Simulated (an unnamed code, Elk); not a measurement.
**Density of states of YTl**

```cif
data_structure
_symmetry_space_group_name_H-M 'Pm-3m'
_symmetry_Int_Tables_number 221
_cell_length_a 3.7776
_cell_length_b 3.7776
_cell_length_c 3.7776
_cell_angle_alpha 90.000
_cell_angle_beta 90.000
_cell_angle_gamma 90.000
_cell_volume 53.91
loop_
_atom_site_label
_atom_site_type_symbol
_atom_site_symmetry_multiplicity
_atom_site_Wyckoff_symbol
_atom_site_fract_x
_atom_site_fract_y
_atom_site_fract_z
_atom_site_occupancy
Y1 Y 1 b 0.50000 0.50000 0.50000 1
Tl1 Tl 1 a 0.00000 0.00000 0.00000 1
```

The runs use the primitive cell with vectors (3.778, 0.000, 0.000), (0.000, 3.778, 0.000), (0.000, 0.000, 3.778) Å, to which the k mesh refers.

Structure from Materials Project entry mp-11575 (possibly hypothetical), not relaxed further.

No spin–orbit coupling, which matters for the heavy atoms here.

All numbers below come from DFT, PBE, all-electron APW+lo, Dirac cores, scalar-relativistic bands in Elk 11.2.3 with local patches.

The runs use a Γ-centred 9×9×9 k mesh, Fermi–Dirac smearing of 0.0816 eV, R·Kmax = 8 on the mean sphere radius, lmax = 10, no spin polarisation; the unnamed code's LAPW agrees with Elk's plain run of this crystal in finding no gap (where the two part, Elk's levels and gaps are left out).

States per eV and cell, averaged over 0.4 eV, from -5.9 to 3.9 eV, with energies (bin centres) from the Fermi level; empty bins are left out. The partial columns, the largest 5 alone, are parts inside the muffin-tin spheres by angular momentum, or the part between the spheres (interstitial), summed over atoms of an element.

```json
{"E (eV)": "-5.8", "total": "0.32", "interstitial": "0.10", "Y d": "0.02", "Tl p": "0.01", "Tl s": "0.19", "Tl d": "0.00"}
{"E (eV)": "-5.4", "total": "0.15", "interstitial": "0.04", "Y d": "0.01", "Tl p": "0.00", "Tl s": "0.09", "Tl d": "0.00"}
{"E (eV)": "-5.0", "total": "0.07", "interstitial": "0.02", "Y d": "0.00", "Tl p": "0.00", "Tl s": "0.04", "Tl d": "0.00"}
{"E (eV)": "-4.7", "total": "0.02", "interstitial": "0.00", "Y d": "0.00", "Tl p": "0.00", "Tl s": "0.01", "Tl d": "0.00"}
{"E (eV)": "-3.9", "total": "0.08", "interstitial": "0.05", "Y d": "0.00", "Tl p": "0.02", "Tl s": "0.00", "Tl d": "0.00"}
{"E (eV)": "-3.5", "total": "0.24", "interstitial": "0.15", "Y d": "0.01", "Tl p": "0.05", "Tl s": "0.00", "Tl d": "0.00"}
{"E (eV)": "-3.1", "total": "0.40", "interstitial": "0.24", "Y d": "0.02", "Tl p": "0.09", "Tl s": "0.01", "Tl d": "0.00"}
{"E (eV)": "-2.7", "total": "0.63", "interstitial": "0.36", "Y d": "0.04", "Tl p": "0.14", "Tl s": "0.01", "Tl d": "0.01"}
{"E (eV)": "-2.3", "total": "1.42", "interstitial": "0.79", "Y d": "0.16", "Tl p": "0.33", "Tl s": "0.02", "Tl d": "0.02"}
{"E (eV)": "-2.0", "total": "1.73", "interstitial": "0.94", "Y d": "0.23", "Tl p": "0.41", "Tl s": "0.03", "Tl d": "0.02"}
{"E (eV)": "-1.6", "total": "1.19", "interstitial": "0.63", "Y d": "0.18", "Tl p": "0.29", "Tl s": "0.02", "Tl d": "0.02"}
{"E (eV)": "-1.2", "total": "1.23", "interstitial": "0.64", "Y d": "0.20", "Tl p": "0.29", "Tl s": "0.02", "Tl d": "0.02"}
{"E (eV)": "-0.8", "total": "1.27", "interstitial": "0.65", "Y d": "0.27", "Tl p": "0.27", "Tl s": "0.02", "Tl d": "0.03"}
{"E (eV)": "-0.4", "total": "1.42", "interstitial": "0.69", "Y d": "0.42", "Tl p": "0.21", "Tl s": "0.02", "Tl d": "0.04"}
{"E (eV)": "0.0", "total": "1.17", "interstitial": "0.55", "Y d": "0.41", "Tl p": "0.12", "Tl s": "0.03", "Tl d": "0.03"}
{"E (eV)": "0.4", "total": "1.89", "interstitial": "0.87", "Y d": "0.69", "Tl p": "0.17", "Tl s": "0.05", "Tl d": "0.04"}
{"E (eV)": "0.7", "total": "2.90", "interstitial": "1.28", "Y d": "1.12", "Tl p": "0.29", "Tl s": "0.05", "Tl d": "0.05"}
{"E (eV)": "1.1", "total": "2.25", "interstitial": "0.92", "Y d": "0.86", "Tl p": "0.32", "Tl s": "0.03", "Tl d": "0.04"}
{"E (eV)": "1.5", "total": "1.80", "interstitial": "0.73", "Y d": "0.70", "Tl p": "0.23", "Tl s": "0.03", "Tl d": "0.04"}
{"E (eV)": "1.9", "total": "1.12", "interstitial": "0.45", "Y d": "0.50", "Tl p": "0.09", "Tl s": "0.01", "Tl d": "0.04"}
{"E (eV)": "2.3", "total": "2.11", "interstitial": "0.77", "Y d": "1.12", "Tl p": "0.05", "Tl s": "0.01", "Tl d": "0.09"}
{"E (eV)": "2.7", "total": "2.25", "interstitial": "0.77", "Y d": "1.22", "Tl p": "0.08", "Tl s": "0.03", "Tl d": "0.09"}
{"E (eV)": "3.1", "total": "1.87", "interstitial": "0.63", "Y d": "0.98", "Tl p": "0.06", "Tl s": "0.06", "Tl d": "0.07"}
{"E (eV)": "3.4", "total": "1.57", "interstitial": "0.46", "Y d": "0.85", "Tl p": "0.05", "Tl s": "0.10", "Tl d": "0.04"}
{"E (eV)": "3.8", "total": "1.75", "interstitial": "0.45", "Y d": "1.00", "Tl p": "0.08", "Tl s": "0.15", "Tl d": "0.02"}
```

Q: Which of the resolved shells contributes most within 0.3 eV of the Fermi level?

A: Y d, with 35 % of all states there; Tl p follows with 10 %.

Q: Where is the centre of the filled Tl d states between -15 eV and the top of the filled states?

A: -11.42 eV from the Fermi level.

Wall times with 2 atoms in the input: unnamed code, 31 s, on one thread (processor not recorded). The unnamed code was a development build.
